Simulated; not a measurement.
ThBr4:

```
Th Br
1.0
    -4.46550    4.46550    3.98150
     4.46550   -4.46550    3.98150
     4.46550    4.46550   -3.98150
Th Br
2 8
Direct
  0.75000 0.25000 0.50000
  0.00000 0.00000 0.00000
  0.07900 0.39000 0.31100
  0.14000 0.32900 0.81100
  0.07900 0.76800 0.68900
  0.51800 0.32900 0.18900
  0.67100 0.48200 0.81100
  0.61000 0.92100 0.68900
  0.67100 0.86000 0.18900
  0.23200 0.92100 0.31100
```

| Item | Value |
| --- | --- |
| Program | unnamed code |
| Task | single point |
| Functional | PBE |
| Potentials or basis | built-in PAW |
| Cutoff | 420 eV (not typed: the program's choice for these potentials) |
| k mesh | 5 × 5 × 5 |
| Occupations | fermi-dirac, width 0.05 eV |
| Spin | no spin polarisation |

On this cell: pressure 1.8 GPa; largest force 0.149 eV/Å; band gap on the k mesh 2.96 eV, direct.

The same run follows on a disturbed copy (atoms moved at random, drawn with an rms of 0.05 Å):

```
Th Br
1.0
    -4.46550    4.46550    3.98150
     4.46550   -4.46550    3.98150
     4.46550    4.46550   -3.98150
Th Br
2 8
Direct
  0.75712 0.25107 0.50631
  0.99477 0.00165 0.99744
  0.08367 0.39190 0.31115
  0.13788 0.32620 0.81131
  0.08208 0.77399 0.68757
  0.52430 0.33408 0.19150
  0.67729 0.49056 0.81837
  0.61787 0.92556 0.68520
  0.67295 0.86402 0.18557
  0.23288 0.92430 0.31479
```

Task: What changes?

Result: The energy moves by +6.6 meV/atom; pressure 2.0 GPa; largest force 0.862 eV/Å; band gap on the k mesh 2.94 eV, direct.

Forces in eV/Å, atoms in the order of the input:
```
Th   0.201 -0.827  0.131
Th  -0.265  0.806  0.150
Br   0.301  0.024  0.013
Br   0.017  0.425  0.331
Br  -0.084  0.071 -0.150
Br   0.006  0.045 -0.178
Br  -0.099 -0.025 -0.001
Br   0.015 -0.494 -0.362
Br  -0.079 -0.031 -0.112
Br  -0.014  0.007  0.179
```

Stress tensor (GPa, compression positive):
```
1.91 0.03 0.07
0.03 2.37 0.11
0.07 0.11 1.69
```

Caveats: odd divisions of the mesh miss points on the zone boundary, where band edges often lie, so the gap on the mesh can be too wide; spin-orbit coupling is left out, which moves the levels of the heavy elements.

A k mesh can miss the band edges.

Cost: of two timed runs behind this (PBE single point; inputs of 10 atoms), the shorter took 13 s of wall time and the longer 41 s, on 4 threads of Arm Neoverse N1. Launch command: `dft run input.yaml --threads 4 --pin off --max-ram 10240MiB --backend cpu --events-out ev --progress --plain --runs-dir out`. The hosts were shared, so the times are rough. The program was a development build.
